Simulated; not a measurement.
Input of a run:

File input.yaml:

```yaml
crystal:
  lattice:
    - [3.18, 0.0, 0.0]
    - [0.0, 3.18, 0.0]
    - [0.0, 0.0, 3.18]
  atoms:
    - { symbol: Pd, position: [0.0, 0.0, 0.0] }
    - { symbol: Ti, position: [0.5, 0.5, 0.5] }
hamiltonian:
  xc: pbesol
  pseudopotentials: { kind: paw, source: dft }
kpoints:
  mp_grid: { grid: [8, 8, 8] }
  band_path:
    path:
      - [[0.0, 0.0, 0.0], [0.0, 0.5, 0.0], [0.5, 0.5, 0.0], [0.0, 0.0, 0.0], [0.5, 0.5, 0.5], [0.0, 0.5, 0.0]]
      - [[0.5, 0.5, 0.0], [0.5, 0.5, 0.5]]
    npoints: 14
scf:
  occupations: { method: fermi_dirac, width: 0.05 }
  n_extra_bands: 6
output:
  forces: true
  stress: true
  eigenvalues: true
  fatbands: true
  write_density: true
  write_potential: true
  elf: true
  volumetric_format: npy
```

Potentials or basis: built-in PAW earlier set.

Run with:

```bash
$ dft run input.yaml --threads 2 --pin off --max-ram 5632MiB --backend cpu --events-out ev --progress --plain --runs-dir out
```

Q: Predict the band gap on the k mesh.

A: None (metal or under the smearing width).

Q: Estimate the pressure.

A: -6.9 GPa.

Levels at the corners of the path, in eV from the Fermi level:
| point | band 13 | band 14 | band 15 | band 16 | band 17 | band 18 |
| --- | --- | --- | --- | --- | --- | --- |
| Γ | -2.96 | -2.96 | 0.48 | 0.48 | 2.15 | 2.15 |
| X | -3.27 | -2.57 | -0.82 | -0.53 | 0.39 | 0.39 |
| M | -1.88 | -0.70 | 0.48 | 0.48 | 0.90 | 2.18 |
| Γ | -2.96 | -2.96 | 0.48 | 0.48 | 2.15 | 2.15 |
| R | -1.84 | -1.65 | -1.65 | -1.65 | 2.34 | 2.34 |
| X | -3.27 | -2.57 | -0.82 | -0.53 | 0.39 | 0.39 |
| M | -1.88 | -0.70 | 0.48 | 0.48 | 0.90 | 2.18 |
| R | -1.84 | -1.65 | -1.65 | -1.65 | 2.34 | 2.34 |

Caveat: the PAW data sets come from PBE, with cores solved anew for the run's functional, which leaves a small shift of forces and pressure.

The PBEsol band structure behind this (2 atoms in its input) took 3.9 s of wall time on 2 threads of AMD EPYC 7R13 (Zen 3), with a peak memory of 0.4 GiB. The host was shared, and the program was a development build.
